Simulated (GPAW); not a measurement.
# Pd (Fm-3m) in GPAW: notebook

Runs on Pd. Level: PBEsol. Tasks: relaxation of cell and atoms.

Everything below comes from runs of GPAW 26.7.0. Logs are shortened: lines on timing, memory, paths and dates and some standing lists are left out, and cuts for length are marked. The log counts tension as positive stress, the text compression.

## 1. The structure

It takes space group Fm-3m (No. 225, cubic). The conventional cell has a = 3.893 Å, b = 3.893 Å, c = 3.893 Å, α = 90.00°, β = 90.00°, γ = 90.00°. Pd (site symmetry m-3m) is surrounded by 12 Pd at 2.75 Å.

## 2. Relaxation of cell and atoms, PBEsol, target pressure 20 GPa, at which the enthalpy is minimised

run.py reads:

```python
from ase import Atoms
from ase.filters import FrechetCellFilter
from ase.io import write
from ase.optimize import BFGS
from ase.units import GPa
from gpaw import GPAW, PW, setup_paths

setup_paths.insert(0, '.')

atoms = Atoms(['Pd'],
              cell=[[0.0, 1.9465, 1.9465],
                    [1.9465, 0.0, 1.9465],
                    [1.9465, 1.9465, 0.0]],
              scaled_positions=[[0.0, 0.0, 0.0]],
              pbc=True)

calc = GPAW(mode=PW(600),
            xc='PBEsol',
            kpts={'size': (12, 12, 12), 'gamma': True},
            occupations={'name': 'fermi-dirac', 'width': 0.05},
            nbands=17,
            convergence={'density': 1e-05, 'forces': 0.0001},
            maxiter=150,
            txt='gpaw.txt')
atoms.calc = calc
opt = BFGS(FrechetCellFilter(atoms, scalar_pressure=20 * GPa), trajectory='relax.traj', logfile='-')
done = opt.run(fmax=0.02, steps=60)
calc.write('gs.gpw')
write('result.traj', atoms)
print('Converged:', done)
print('Cell:', atoms.cell.cellpar().round(4))
print('Volume:', round(atoms.get_volume(), 4))
print(atoms.get_scaled_positions().round(5))
```

Potentials or basis: PAW data sets generated in the run's folder for this functional, pw.

On the command line:

```sh
$ gpaw-setup -f PBEsol Pd
$ OMP_NUM_THREADS=1 python run.py
```

gpaw.txt:

```text
__  _  _
 | _ |_)|_||  |
 |__||  | ||/\| - 26.7.0

Input parameters:
  mode=PW(ecut=600.0),
  convergence={'density': 1e-05, 'forces': 0.0001},
  kpts=MonkhorstPack(size=(12, 12, 12), gamma=True),
  maxiter=150,
  nbands=17,
  occupations=Occupations(name='fermi-dirac', width=0.05),
  xc=XC(name='PBEsol')

Diagonalizing LCAO Hamiltonian
Converting LCAO to pw mode

       Pd

Atoms  # Å, Bohr magnetons
|   | symbol |        x |        y |        z |    initial magnetic moments |
|---|--------|----------|----------|----------|-----------------------------|
| 0 |     Pd | 0.000000 | 0.000000 | 0.000000 | ( 0.0000,  0.0000,  0.0000) |

Unit cell  # Å
| periodic |        x |        y |        z |  lengths |    angles |
|----------|----------|----------|----------|----------|-----------|
|      yes | 0.000000 | 1.946500 | 1.946500 | 2.752767 | 60.000000 |
|      yes | 1.946500 | 0.000000 | 1.946500 | 2.752767 | 60.000000 |
|      yes | 1.946500 | 1.946500 | 0.000000 | 2.752767 | 60.000000 |

Number of symmetries: 48
Symmetry operations  # r_c * U_cc + t_c -> r_c
|    | kind |            matrix            |
|----|------|------------------------------|
|  0 |  σ   |  1, 0, 0,  1, 0,-1,  1,-1, 0 |
|  1 |  C2  |  1, 0, 0,  1,-1, 0,  1, 0,-1 |
|  2 |  E   |  1, 0, 0,  0, 1, 0,  0, 0, 1 |
|  3 |  σ   |  1, 0, 0,  0, 0, 1,  0, 1, 0 |
|  4 |  C4  |  1, 0,-1,  1, 0, 0,  1,-1, 0 |
|  5 |  S6  |  1, 0,-1,  1,-1, 0,  1, 0, 0 |
|  6 |  σ   |  1, 0,-1,  0, 1,-1,  0, 0,-1 |
|  7 |  C3  |  1, 0,-1,  0, 0,-1,  0, 1,-1 |
|  8 |  S6  |  1,-1, 0,  1, 0, 0,  1, 0,-1 |
|  9 |  C4  |  1,-1, 0,  1, 0,-1,  1, 0, 0 |
| 10 |  C3  |  1,-1, 0,  0,-1, 1,  0,-1, 0 |
| 11 |  σ   |  1,-1, 0,  0,-1, 0,  0,-1, 1 |
| 12 |  σ   |  0, 1, 0,  1, 0, 0,  0, 0, 1 |
| 13 |  C4  |  0, 1, 0,  0, 1,-1, -1, 1, 0 |
| 14 |  C3  |  0, 1, 0,  0, 0, 1,  1, 0, 0 |
| 15 |  S6  |  0, 1, 0, -1, 1, 0,  0, 1,-1 |
| 16 |  C2  |  0, 1,-1,  1, 0,-1,  0, 0,-1 |
| 17 |  σ   |  0, 1,-1,  0, 1, 0, -1, 1, 0 |
| 18 |  S4  |  0, 1,-1,  0, 0,-1,  1, 0,-1 |
| 19 |  C4  |  0, 1,-1, -1, 1, 0,  0, 1, 0 |
| 20 |  C3  |  0, 0, 1,  1, 0, 0,  0, 1, 0 |
| 21 |  σ   |  0, 0, 1,  0, 1, 0,  1, 0, 0 |
| 22 |  S6  |  0, 0, 1,  0,-1, 1, -1, 0, 1 |
| 23 |  C4  |  0, 0, 1, -1, 0, 1,  0,-1, 1 |
| 24 |  S4  |  0, 0,-1,  1, 0,-1,  0, 1,-1 |
| 25 |  C3  |  0, 0,-1,  0, 1,-1,  1, 0,-1 |
| 26 |  C2  |  0, 0,-1,  0,-1, 0, -1, 0, 0 |
| 27 |  S6  |  0, 0,-1, -1, 0, 0,  0,-1, 0 |
| 28 |  S4  |  0,-1, 1,  1,-1, 0,  0,-1, 0 |
| 29 |  C4  |  0,-1, 1,  0, 0, 1, -1, 0, 1 |
| 30 |  C2  |  0,-1, 1,  0,-1, 0,  1,-1, 0 |
| 31 |  σ   |  0,-1, 1, -1, 0, 1,  0, 0, 1 |
| 32 |  C3  |  0,-1, 0,  1,-1, 0,  0,-1, 1 |
| 33 |  S6  |  0,-1, 0,  0, 0,-1, -1, 0, 0 |
| 34 |  S4  |  0,-1, 0,  0,-1, 1,  1,-1, 0 |
| 35 |  C2  |  0,-1, 0, -1, 0, 0,  0, 0,-1 |
| 36 |  C2  | -1, 1, 0,  0, 1, 0,  0, 1,-1 |
| 37 |  S6  | -1, 1, 0,  0, 1,-1,  0, 1, 0 |
| 38 |  S4  | -1, 1, 0, -1, 0, 1, -1, 0, 0 |
| 39 |  C3  | -1, 1, 0, -1, 0, 0, -1, 0, 1 |
| 40 |  S6  | -1, 0, 1,  0, 0, 1,  0,-1, 1 |
| 41 |  C2  | -1, 0, 1,  0,-1, 1,  0, 0, 1 |
| 42 |  C3  | -1, 0, 1, -1, 1, 0, -1, 0, 0 |
| 43 |  S4  | -1, 0, 1, -1, 0, 0, -1, 1, 0 |
| 44 |  C2  | -1, 0, 0,  0, 0,-1,  0,-1, 0 |
| 45 |  i   | -1, 0, 0,  0,-1, 0,  0, 0,-1 |
| 46 |  σ   | -1, 0, 0, -1, 1, 0, -1, 0, 1 |
| 47 |  C2  | -1, 0, 0, -1, 0, 1, -1, 1, 0 |
[... 141 lines left out ...]
Fermi level: 9.318
Eigenvalues  # (at kpt = [-0.000, -0.000, -0.000])
| band index |      eig [eV] | occ [0-2] |
|------------|---------------|-----------|
|          0 |       -40.298 |     2.000 |
|          1 |       -40.298 |     2.000 |
|          2 |       -40.298 |     2.000 |
|          3 |         2.115 |     2.000 |
|          4 |         6.481 |     2.000 |
|          5 |         6.481 |     2.000 |
[... 9 lines left out ...]
|         15 |        39.494 |     0.000 |
|         16 |        39.494 |     0.000 |

No gap
No difference between direct/indirect transitions

Stress tensor  # eV/Ang^3
|         x |         y |         z |
|-----------|-----------|-----------|
|  0.015594 | -0.000000 | -0.000000 |
| -0.000000 |  0.015594 |  0.000000 |
| -0.000000 |  0.000000 |  0.015594 |

Forces  # eV/Ang
|        x |       y |        z |
|----------|---------|----------|
| -0.00000 | 0.00000 | -0.00000 |  # Pd   0

Interpolating wave functions to new cell

       Pd

Atoms  # Å, Bohr magnetons
|   | symbol |         x |         y |         z |    initial magnetic moments |
|---|--------|-----------|-----------|-----------|-----------------------------|
| 0 |     Pd | -0.000000 | -0.000000 | -0.000000 | ( 0.0000,  0.0000,  0.0000) |

Unit cell  # Å
| periodic |        x |        y |        z |  lengths |    angles |
|----------|----------|----------|----------|----------|-----------|
|      yes | 0.000000 | 1.889748 | 1.889748 | 2.672507 | 60.000000 |
|      yes | 1.889748 | 0.000000 | 1.889748 | 2.672507 | 60.000000 |
|      yes | 1.889748 | 1.889748 | 0.000000 | 2.672507 | 60.000000 |

Number of symmetries: 48
Symmetry operations  # r_c * U_cc + t_c -> r_c
|    | kind |            matrix            |
|----|------|------------------------------|
|  0 |  σ   |  1, 0, 0,  1, 0,-1,  1,-1, 0 |
|  1 |  C2  |  1, 0, 0,  1,-1, 0,  1, 0,-1 |
|  2 |  E   |  1, 0, 0,  0, 1, 0,  0, 0, 1 |
|  3 |  σ   |  1, 0, 0,  0, 0, 1,  0, 1, 0 |
|  4 |  C4  |  1, 0,-1,  1, 0, 0,  1,-1, 0 |
|  5 |  S6  |  1, 0,-1,  1,-1, 0,  1, 0, 0 |
|  6 |  σ   |  1, 0,-1,  0, 1,-1,  0, 0,-1 |
|  7 |  C3  |  1, 0,-1,  0, 0,-1,  0, 1,-1 |
|  8 |  S6  |  1,-1, 0,  1, 0, 0,  1, 0,-1 |
|  9 |  C4  |  1,-1, 0,  1, 0,-1,  1, 0, 0 |
| 10 |  C3  |  1,-1, 0,  0,-1, 1,  0,-1, 0 |
| 11 |  σ   |  1,-1, 0,  0,-1, 0,  0,-1, 1 |
| 12 |  σ   |  0, 1, 0,  1, 0, 0,  0, 0, 1 |
| 13 |  C4  |  0, 1, 0,  0, 1,-1, -1, 1, 0 |
| 14 |  C3  |  0, 1, 0,  0, 0, 1,  1, 0, 0 |
| 15 |  S6  |  0, 1, 0, -1, 1, 0,  0, 1,-1 |
| 16 |  C2  |  0, 1,-1,  1, 0,-1,  0, 0,-1 |
| 17 |  σ   |  0, 1,-1,  0, 1, 0, -1, 1, 0 |
| 18 |  S4  |  0, 1,-1,  0, 0,-1,  1, 0,-1 |
| 19 |  C4  |  0, 1,-1, -1, 1, 0,  0, 1, 0 |
| 20 |  C3  |  0, 0, 1,  1, 0, 0,  0, 1, 0 |
| 21 |  σ   |  0, 0, 1,  0, 1, 0,  1, 0, 0 |
| 22 |  S6  |  0, 0, 1,  0,-1, 1, -1, 0, 1 |
| 23 |  C4  |  0, 0, 1, -1, 0, 1,  0,-1, 1 |
| 24 |  S4  |  0, 0,-1,  1, 0,-1,  0, 1,-1 |
| 25 |  C3  |  0, 0,-1,  0, 1,-1,  1, 0,-1 |
| 26 |  C2  |  0, 0,-1,  0,-1, 0, -1, 0, 0 |
| 27 |  S6  |  0, 0,-1, -1, 0, 0,  0,-1, 0 |
| 28 |  S4  |  0,-1, 1,  1,-1, 0,  0,-1, 0 |
| 29 |  C4  |  0,-1, 1,  0, 0, 1, -1, 0, 1 |
| 30 |  C2  |  0,-1, 1,  0,-1, 0,  1,-1, 0 |
| 31 |  σ   |  0,-1, 1, -1, 0, 1,  0, 0, 1 |
| 32 |  C3  |  0,-1, 0,  1,-1, 0,  0,-1, 1 |
| 33 |  S6  |  0,-1, 0,  0, 0,-1, -1, 0, 0 |
| 34 |  S4  |  0,-1, 0,  0,-1, 1,  1,-1, 0 |
| 35 |  C2  |  0,-1, 0, -1, 0, 0,  0, 0,-1 |
| 36 |  C2  | -1, 1, 0,  0, 1, 0,  0, 1,-1 |
| 37 |  S6  | -1, 1, 0,  0, 1,-1,  0, 1, 0 |
| 38 |  S4  | -1, 1, 0, -1, 0, 1, -1, 0, 0 |
| 39 |  C3  | -1, 1, 0, -1, 0, 0, -1, 0, 1 |
| 40 |  S6  | -1, 0, 1,  0, 0, 1,  0,-1, 1 |
| 41 |  C2  | -1, 0, 1,  0,-1, 1,  0, 0, 1 |
| 42 |  C3  | -1, 0, 1, -1, 1, 0, -1, 0, 0 |
| 43 |  S4  | -1, 0, 1, -1, 0, 0, -1, 1, 0 |
| 44 |  C2  | -1, 0, 0,  0, 0,-1,  0,-1, 0 |
| 45 |  i   | -1, 0, 0,  0,-1, 0,  0, 0,-1 |
| 46 |  σ   | -1, 0, 0, -1, 1, 0, -1, 0, 1 |
| 47 |  C2  | -1, 0, 0, -1, 0, 1, -1, 1, 0 |
[... 140 lines left out ...]
Fermi level: 10.870
Eigenvalues  # (at kpt = [-0.000, -0.000, -0.000])
| band index |      eig [eV] | occ [0-2] |
|------------|---------------|-----------|
|          0 |       -38.963 |     2.000 |
|          1 |       -38.963 |     2.000 |
|          2 |       -38.963 |     2.000 |
|          3 |         2.956 |     2.000 |
|          4 |         7.595 |     2.000 |
|          5 |         7.595 |     2.000 |
[... 9 lines left out ...]
|         15 |        42.822 |     0.000 |
|         16 |        42.822 |     0.000 |

No gap
No difference between direct/indirect transitions

Stress tensor  # eV/Ang^3
|         x |         y |         z |
|-----------|-----------|-----------|
| -0.120127 |  0.000000 | -0.000000 |
|  0.000000 | -0.120127 |  0.000000 |
| -0.000000 |  0.000000 | -0.120127 |

Forces  # eV/Ang
|       x |        y |       z |
|---------|----------|---------|
| 0.00000 | -0.00000 | 0.00000 |  # Pd   0

Interpolating wave functions to new cell

       Pd

Atoms  # Å, Bohr magnetons
|   | symbol |         x |        y |         z |    initial magnetic moments |
|---|--------|-----------|----------|-----------|-----------------------------|
| 0 |     Pd | -0.000000 | 0.000000 | -0.000000 | ( 0.0000,  0.0000,  0.0000) |

Unit cell  # Å
| periodic |        x |         y |         z |  lengths |    angles |
|----------|----------|-----------|-----------|----------|-----------|
|      yes | 0.000000 |  1.887981 |  1.887981 | 2.670008 | 60.000000 |
|      yes | 1.887981 | -0.000000 |  1.887981 | 2.670008 | 60.000000 |
|      yes | 1.887981 |  1.887981 | -0.000000 | 2.670008 | 60.000000 |

Number of symmetries: 48
Symmetry operations  # r_c * U_cc + t_c -> r_c
|    | kind |            matrix            |
|----|------|------------------------------|
|  0 |  σ   |  1, 0, 0,  1, 0,-1,  1,-1, 0 |
|  1 |  C2  |  1, 0, 0,  1,-1, 0,  1, 0,-1 |
|  2 |  E   |  1, 0, 0,  0, 1, 0,  0, 0, 1 |
|  3 |  σ   |  1, 0, 0,  0, 0, 1,  0, 1, 0 |
|  4 |  C4  |  1, 0,-1,  1, 0, 0,  1,-1, 0 |
|  5 |  S6  |  1, 0,-1,  1,-1, 0,  1, 0, 0 |
|  6 |  σ   |  1, 0,-1,  0, 1,-1,  0, 0,-1 |
|  7 |  C3  |  1, 0,-1,  0, 0,-1,  0, 1,-1 |
|  8 |  S6  |  1,-1, 0,  1, 0, 0,  1, 0,-1 |
|  9 |  C4  |  1,-1, 0,  1, 0,-1,  1, 0, 0 |
| 10 |  C3  |  1,-1, 0,  0,-1, 1,  0,-1, 0 |
| 11 |  σ   |  1,-1, 0,  0,-1, 0,  0,-1, 1 |
| 12 |  σ   |  0, 1, 0,  1, 0, 0,  0, 0, 1 |
| 13 |  C4  |  0, 1, 0,  0, 1,-1, -1, 1, 0 |
| 14 |  C3  |  0, 1, 0,  0, 0, 1,  1, 0, 0 |
| 15 |  S6  |  0, 1, 0, -1, 1, 0,  0, 1,-1 |
| 16 |  C2  |  0, 1,-1,  1, 0,-1,  0, 0,-1 |
| 17 |  σ   |  0, 1,-1,  0, 1, 0, -1, 1, 0 |
| 18 |  S4  |  0, 1,-1,  0, 0,-1,  1, 0,-1 |
| 19 |  C4  |  0, 1,-1, -1, 1, 0,  0, 1, 0 |
| 20 |  C3  |  0, 0, 1,  1, 0, 0,  0, 1, 0 |
| 21 |  σ   |  0, 0, 1,  0, 1, 0,  1, 0, 0 |
| 22 |  S6  |  0, 0, 1,  0,-1, 1, -1, 0, 1 |
| 23 |  C4  |  0, 0, 1, -1, 0, 1,  0,-1, 1 |
| 24 |  S4  |  0, 0,-1,  1, 0,-1,  0, 1,-1 |
| 25 |  C3  |  0, 0,-1,  0, 1,-1,  1, 0,-1 |
| 26 |  C2  |  0, 0,-1,  0,-1, 0, -1, 0, 0 |
| 27 |  S6  |  0, 0,-1, -1, 0, 0,  0,-1, 0 |
| 28 |  S4  |  0,-1, 1,  1,-1, 0,  0,-1, 0 |
| 29 |  C4  |  0,-1, 1,  0, 0, 1, -1, 0, 1 |
| 30 |  C2  |  0,-1, 1,  0,-1, 0,  1,-1, 0 |
| 31 |  σ   |  0,-1, 1, -1, 0, 1,  0, 0, 1 |
| 32 |  C3  |  0,-1, 0,  1,-1, 0,  0,-1, 1 |
| 33 |  S6  |  0,-1, 0,  0, 0,-1, -1, 0, 0 |
| 34 |  S4  |  0,-1, 0,  0,-1, 1,  1,-1, 0 |
| 35 |  C2  |  0,-1, 0, -1, 0, 0,  0, 0,-1 |
| 36 |  C2  | -1, 1, 0,  0, 1, 0,  0, 1,-1 |
| 37 |  S6  | -1, 1, 0,  0, 1,-1,  0, 1, 0 |
| 38 |  S4  | -1, 1, 0, -1, 0, 1, -1, 0, 0 |
| 39 |  C3  | -1, 1, 0, -1, 0, 0, -1, 0, 1 |
| 40 |  S6  | -1, 0, 1,  0, 0, 1,  0,-1, 1 |
| 41 |  C2  | -1, 0, 1,  0,-1, 1,  0, 0, 1 |
| 42 |  C3  | -1, 0, 1, -1, 1, 0, -1, 0, 0 |
| 43 |  S4  | -1, 0, 1, -1, 0, 0, -1, 1, 0 |
| 44 |  C2  | -1, 0, 0,  0, 0,-1,  0,-1, 0 |
| 45 |  i   | -1, 0, 0,  0,-1, 0,  0, 0,-1 |
| 46 |  σ   | -1, 0, 0, -1, 1, 0, -1, 0, 1 |
| 47 |  C2  | -1, 0, 0, -1, 0, 1, -1, 1, 0 |
[... 139 lines left out ...]
Fermi level: 10.921
Eigenvalues  # (at kpt = [-0.000, -0.000, -0.000])
| band index |      eig [eV] | occ [0-2] |
|------------|---------------|-----------|
|          0 |       -38.918 |     2.000 |
|          1 |       -38.918 |     2.000 |
|          2 |       -38.918 |     2.000 |
|          3 |         2.985 |     2.000 |
|          4 |         7.632 |     2.000 |
|          5 |         7.632 |     2.000 |
[... 9 lines left out ...]
|         15 |        42.932 |     0.000 |
|         16 |        42.932 |     0.000 |

No gap
No difference between direct/indirect transitions

Stress tensor  # eV/Ang^3
|         x |         y |         z |
|-----------|-----------|-----------|
| -0.125520 | -0.000000 | -0.000000 |
| -0.000000 | -0.125520 |  0.000000 |
| -0.000000 |  0.000000 | -0.125520 |

Forces  # eV/Ang
|       x |        y |       z |
|---------|----------|---------|
| 0.00000 | -0.00000 | 0.00000 |  # Pd   0

# Writing to gs.gpw (mode='')
```

Run time: 31 s. Hardware: 1 thread of Arm Neoverse V1, shared host; peak memory 0.18 GiB.

What came out:

| Item | Value |
| --- | --- |
| Free energy | -4.5448 eV |
| Relaxed volume | 13.46 Å³/atom |
| Relaxed cell | a = 2.670 Å, b = 2.670 Å, c = 2.670 Å, α = 60.00°, β = 60.00°, γ = 60.00° |
| Space group after relaxing (to 0.05 Å) | Fm-3m (No. 225) |
| Energy change on relaxing (the enthalpy is what falls) | +61.1 meV/atom |
| Ionic steps | 3 |
| Pressure after relaxing | 20.1 GPa |
| Band gap on the k mesh | none (metal or under the smearing width) |

The path:
```tsv
step	energy change (eV)	largest force (eV/Å)	pressure (GPa)	volume (Å³)
1	0.0000	0.0000	-2.50	14.75
2	0.0565	0.0000	19.25	13.50
3	0.0611	0.0000	20.11	13.46
```

Final structure:
```
Pd
1.0
     0.00000    1.88798    1.88798
     1.88798    0.00000    1.88798
     1.88798    1.88798    0.00000
Pd
1
Direct
  0.00000 0.00000 0.00000
```

Caveat: the real-space grid changes only in steps as the cell moves.

## 3. Relaxation of cell and atoms, PBEsol, target pressure 30 GPa, at which the enthalpy is minimised

run.py: that of step 2 with these lines changed.

```diff
@@ -25,3 +25,3 @@
 atoms.calc = calc
-opt = BFGS(FrechetCellFilter(atoms, scalar_pressure=20 * GPa), trajectory='relax.traj', logfile='-')
+opt = BFGS(FrechetCellFilter(atoms, scalar_pressure=30 * GPa), trajectory='relax.traj', logfile='-')
 done = opt.run(fmax=0.02, steps=60)
```

Potentials or basis: PAW data sets generated in the run's folder for this functional, pw.

On the command line:

```sh
$ gpaw-setup -f PBEsol Pd
$ OMP_NUM_THREADS=1 python run.py
```

Wall time 39 s (1 thread of Arm Neoverse V1, shared host); peak memory 0.2 GiB.

It converged, with:

```
Free energy                                            : -4.4837 eV
Relaxed volume                                         : 13.07 Å³/atom
Relaxed cell                                           : a = 2.644 Å, b = 2.644 Å, c = 2.644 Å, α = 60.00°, β = 60.00°, γ = 60.00°
Space group after relaxing (to 0.05 Å)                 : Fm-3m (No. 225)
Energy change on relaxing (the enthalpy is what falls) : +121.8 meV/atom
Ionic steps                                            : 4
Pressure after relaxing                                : 30.0 GPa
Band gap on the k mesh                                 : none (metal or under the smearing width)
```

Step by step:
```tsv
step	energy change (eV)	largest force (eV/Å)	pressure (GPa)	volume (Å³)
1	0.0000	0.0000	-2.50	14.75
2	0.1396	0.0000	32.55	12.97
3	0.1188	0.0000	29.55	13.08
4	0.1218	0.0000	30.00	13.07
```

Final structure:
```
Pd
1.0
     0.00000    1.86942    1.86942
     1.86942    0.00000    1.86942
     1.86942    1.86942    0.00000
Pd
1
Direct
  0.00000 0.00000 0.00000
```

Levels at points of the mesh, in eV from the Fermi level:
```csv
k point,band 4,band 5,band 6,band 7,band 8,band 9,band 10,band 11,band 12,band 13
"(0.00, 0.00, 0.00)",-8.19,-3.45,-3.45,-3.45,-1.47,-1.47,17.50,23.25,23.25,23.25
"(0.50, 0.50, 0.00)",-6.54,-6.19,-0.02,0.39,0.39,3.28,12.07,14.20,14.20,23.33
"(0.50, 0.50, 0.50)",-6.34,-3.52,-3.52,0.00,0.00,0.66,8.34,16.83,23.32,23.32
```

Caveat: the real-space grid changes only in steps as the cell moves.

[end of part 1 of 2]
